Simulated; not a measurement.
Electric field gradients in LiAlSiH2O5

The cell is a Materials Project structure (computed, not necessarily an observed phase), atoms as given.

```cif
data_LiAlSiH2O5
_symmetry_space_group_name_H-M 'Pna2_1'
_symmetry_Int_Tables_number 33
_cell_length_a 10.1131
_cell_length_b 8.1826
_cell_length_c 5.0705
_cell_angle_alpha 90.000
_cell_angle_beta 90.000
_cell_angle_gamma 90.000
loop_
_atom_site_label
_atom_site_type_symbol
_atom_site_symmetry_multiplicity
_atom_site_Wyckoff_symbol
_atom_site_fract_x
_atom_site_fract_y
_atom_site_fract_z
Li Li 4 a 0.3498 0.1335 0.7539
Al Al 4 a 0.3255 0.5489 0.7509
Si Si 4 a 0.1333 0.8468 0.7522
H13 H 4 a 0.9447 0.6974 0.0548
H17 H 4 a 0.8978 0.6662 0.3450
O21 O 4 a 0.4731 0.6603 0.7973
O25 O 4 a 0.1985 0.6780 0.8691
O29 O 4 a 0.3041 0.5047 0.4113
O33 O 4 a 0.3273 0.3639 0.9377
O37 O 4 a 0.9562 0.6226 0.2086
```

One atom of each set is listed.

Method: Kohn–Sham DFT, r2SCAN, plane waves and PAW, scalar-relativistic, 500 eV cutoff, Γ-centred 2×3×4 k-points, Fermi–Dirac smearing 0.02 eV.

V_zz is the principal component of the electric field gradient with the largest magnitude, η = (V_xx − V_yy)/V_zz and C_Q = eQV_zz/h.

Li-6: I = 1, Q = -0.8080 mb; ²⁷Al: I = 5/2, Q = 146.6 mb; ²H: I = 1, Q = 2.858 mb; 17O: I = 5/2, Q = -25.58 mb. Q values from Pyykkö, Mol. Phys. 116, 1328 (2018).

(1) What field gradients does the calculation give at each kind of site?

## Answers

(1) 

```json
{"site": "Li", "atoms": "4", "first shell": "4 O at 1.98–2.12 Å; also 3 O at 3.18–3.30 Å", "V_xx, V_yy, V_zz (10²¹ V/m²)": "0.059, 0.10, -0.16", "η": "0.26", "C_Q (MHz)": "0.003"}
{"site": "Al", "atoms": "4", "first shell": "4 O at 1.76–1.79 Å", "V_xx, V_yy, V_zz (10²¹ V/m²)": "0.10, 0.19, -0.29", "η": "0.30", "C_Q (MHz)": "-1.04"}
{"site": "Si", "atoms": "4", "first shell": "4 O at 1.64–1.65 Å", "V_xx, V_yy, V_zz (10²¹ V/m²)": "0.25, 0.34, -0.59", "η": "0.16", "C_Q (MHz)": "–"}
{"site": "H13", "atoms": "4", "first shell": "1 O at 1.00 Å; also 1 O at 1.77 Å", "V_xx, V_yy, V_zz (10²¹ V/m²)": "-1.24, -1.69, 2.93", "η": "0.15", "C_Q (MHz)": "0.202"}
{"site": "H17", "atoms": "4", "first shell": "1 O at 0.98 Å; also 1 O at 2.34 Å", "V_xx, V_yy, V_zz (10²¹ V/m²)": "-1.74, -2.18, 3.92", "η": "0.11", "C_Q (MHz)": "0.271"}
{"site": "O21", "atoms": "4", "first shell": "1 Si at 1.64 Å, 1 Al at 1.76 Å; also 1 H at 1.77 Å", "V_xx, V_yy, V_zz (10²¹ V/m²)": "-2.10, -4.38, 6.48", "η": "0.35", "C_Q (MHz)": "-4.01"}
{"site": "O25", "atoms": "4", "first shell": "1 Si at 1.64 Å, 1 Al at 1.77 Å, 1 Li at 2.04 Å; also 1 Li at 3.18 Å", "V_xx, V_yy, V_zz (10²¹ V/m²)": "-1.10, -5.51, 6.61", "η": "0.67", "C_Q (MHz)": "-4.09"}
{"site": "O29", "atoms": "4", "first shell": "1 Si at 1.65 Å, 1 Al at 1.77 Å, 1 Li at 2.04 Å", "V_xx, V_yy, V_zz (10²¹ V/m²)": "-0.72, -5.24, 5.96", "η": "0.76", "C_Q (MHz)": "-3.68"}
{"site": "O33", "atoms": "4", "first shell": "1 Si at 1.65 Å, 1 Al at 1.79 Å, angle 126°; also 2 Li at 2.12–3.26 Å", "V_xx, V_yy, V_zz (10²¹ V/m²)": "-1.17, -4.65, 5.83", "η": "0.60", "C_Q (MHz)": "-3.60"}
{"site": "O37", "atoms": "4", "first shell": "2 H at 0.98–1.00 Å, 1 Li at 1.98 Å; also 1 Al at 3.18 Å", "V_xx, V_yy, V_zz (10²¹ V/m²)": "1.46, 13.26, -14.72", "η": "0.80", "C_Q (MHz)": "9.11"}
```

At H13 and H17 V_zz points along its bond to O (within 2°) in each case. At O21 and O33 V_zz runs parallel to the line that joins its two neighbours (within 12°) in each case.

Si has no stable isotope with a ground-state quadrupole moment in the table, so no C_Q is given.

At this cell the principal stresses reach 5 GPa in size with r2SCAN, which can matter for small gradients. The largest force is 0.7 eV/Å, so the atoms aren't at the calculated equilibrium and relaxing them would move these values. With these PAW files V_zz is typically within 2 to 3 % of all-electron values, but misses above 10 % occur on Al, Li. The lattice is static: at room temperature water may turn and average the couplings of its hydrogen.

Hardware: 1 thread of Arm Neoverse V2 (aarch64; 8 cores open to the job, memory cap 2.5 GiB, no GPU), a shared host with a load of 0.3 a core. Wall time 3.1 min, CPU time 3.1 min, peak memory 1.5 GiB.
